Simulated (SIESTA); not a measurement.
Bi2TeSe2 (Skippenite) under changes of volume

One of the cells (28.846 Å³/atom); the others are scaled copies at fixed shape and fractional positions:

```xyz
5
Lattice="2.0775 1.1994 9.6471 -2.0775 1.1994 9.6471 0.0000 -2.3988 9.6471" Properties=species:S:1:pos:R:3 pbc="T T T"
Bi    0.0000    0.0000   17.4210
Bi    0.0000    0.0000   11.5204
Te    0.0000    0.0000    0.0000
Se    0.0000    0.0000   22.8174
Se    0.0000    0.0000    6.1240
```

| Property | Result |
| --- | --- |
| Program | SIESTA 5.4.2 |
| Functional | PBE |
| Potentials or basis | PseudoDojo 0.4 standard (PBE files) |
| Basis | DZP (energy shift 0.003 Ry; two zetas on semicore shells) |
| Grid cutoff | 500 Ry |
| Energy shift | 0.003 Ry |
| k mesh | 7 × 7 × 7 |
| Occupations | fermi-dirac, width 0.05 eV |
| Spin | no spin polarisation |

| volume (Å³/atom) | energy over the lowest point (meV/atom) | pressure (GPa) | gap on the mesh (eV) | largest force (eV/Å) |
| --- | --- | --- | --- | --- |
| 27.669 | ? | ? | ? | ? |
| 28.257 | 92.42 | 9.6 | 0.47 | 1.721 |
| 28.846 | 60.63 | 7.8 | 0.48 | 1.690 |
| 30.023 | 14.92 | 4.7 | 0.50 | 1.625 |
| 30.612 | 0.00 | 3.4 | 0.51 | 1.600 |

Problem. What does the run at 27.669 Å³/atom give?

Solution. Energy over the lowest point 130.06 meV/atom; pressure 11.5 GPa; gap on the mesh 0.45 eV; largest force 1.769 eV/Å.

Worked out: A Birch-Murnaghan fit of order 2 (a polynomial in V^(-2/3)) to the other rows has no minimum within the range. It gives 130.95 meV/atom at 27.669 Å³/atom, against the run's 130.06, and -dE/dV = 11.5 GPa, against 11.5. A straight line through the other rows of the gap, of slope 0.5 eV per unit of ln V (its deformation potential), extrapolates to 0.46 eV, against the run's 0.45.

Energies are extrapolated to zero smearing.

Caveats: spin-orbit coupling is left out, which as a rule narrows the gap of such compounds by several tenths of an eV; an odd mesh through Γ misses points on the zone boundary, where band edges often lie; the basis of atomic orbitals isn't converged, which shifts pressures, moduli and gaps; forces of over 1 eV/Å show positions far from the minimum, so gaps and moduli don't describe the material at rest.

Cost: 5 timed runs behind this (PBE single point; inputs of 5 atoms) needed 5.2 to 6.8 min of wall time each (median 6 min), on one thread of Arm Neoverse V2 or Intel Xeon 6975P-C (Granite Rapids). Launch command of the longest: `siesta Bi2TeSe2.fdf > Bi2TeSe2.out 2>&1`. The hosts were shared with other jobs.
